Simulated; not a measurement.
## Property card for TiHgO₃

Method: DFT r2SCAN, scalar-relativistic, plane waves, PAW.

Cutoff 500 eV; k points 6×6×6 on the computed 10-atom cell (Γ-centred); Gaussian smearing, width 0.02 eV; no spin polarisation.

The structure is relaxed at this level of theory with its symmetry kept. Whether it is the stable form of this composition wasn't checked.

```xyz
10
Lattice="2.6925 1.5545 4.5472 -2.6925 1.5545 4.5472 0.0000 -3.1090 4.5472" Properties=species:S:1:pos:R:3 pbc="T T T"
Ti    0.0000    0.0000    0.0000
Ti    0.0000    0.0000    6.8208
Hg    0.0000    0.0000    3.4104
Hg    0.0000    0.0000   10.2312
O    -0.4491    1.5545    7.9576
O    -1.1217   -1.1662    7.9576
O     1.5708   -0.3883    7.9576
O     1.1217    1.1662    5.6840
O     0.4491   -1.5545    5.6840
O    -1.5708    0.3883    5.6840
```

```json
{
  "Space group": "R-3c (No. 167)",
  "Volume per atom": "11.42 Å³",
  "Formation energy from the elements' standard states (Br, Hg as crystals; uncorrected)": "-2.087 eV/atom",
  "Generalised Kohn–Sham band gap": "1.83 eV, direct at Γ",
  "Löwdin character of the top 1 eV of the valence band": "O 2p 85 %, Hg 5d 10 %",
  "Löwdin character of the lowest 1 eV of the conduction band": "Ti 3d 75 %, Hg 6s 13 %, O 2p 8 %",
  "Electron masses at the edge by Cartesian direction of the standard setting (m_e; degenerate bands sorted by energy; no spin-orbit coupling)": "x: 0.33; y: 0.33; z: 1.0",
  "Hole masses at the edge by Cartesian direction of the standard setting (m_e; degenerate bands sorted by energy; no spin-orbit coupling)": "x: 4.0, 2.2; y: 4.0, 2.2; z: 6.0, 6.0",
  "Bulk modulus": "203 GPa",
  "Its pressure derivative": "4.5",
  "Bader charges (e)": "Ti (2 in the cell) 2.37, Hg (2 in the cell) 1.12, O (6 in the cell) -1.16"
}
```

Spin-orbit coupling is left out, which matters for the bands of heavy elements.

A ferromagnetic start lost its moments in a first run, so spin was left out; other magnetic orders weren't tried.

Time and hardware: 10 of the runs behind this needed 5.7 to 58 s of wall time each (median 21 s), on 1 to 4 threads (processor not recorded). Of these: r2SCAN fixed-volume relaxation (4 runs), 20 to 23 s each on 2 threads; r2SCAN cell relaxation, 33 s on 2 threads; r2SCAN single point, 58 s on 2 threads. Launch command of the longest: `dft run input.yaml --threads 2 --pin off --max-ram 5120MiB --backend cpu --events-out ev --progress --plain --runs-dir out`. Each time covers all that its run computed. The program was a development build.
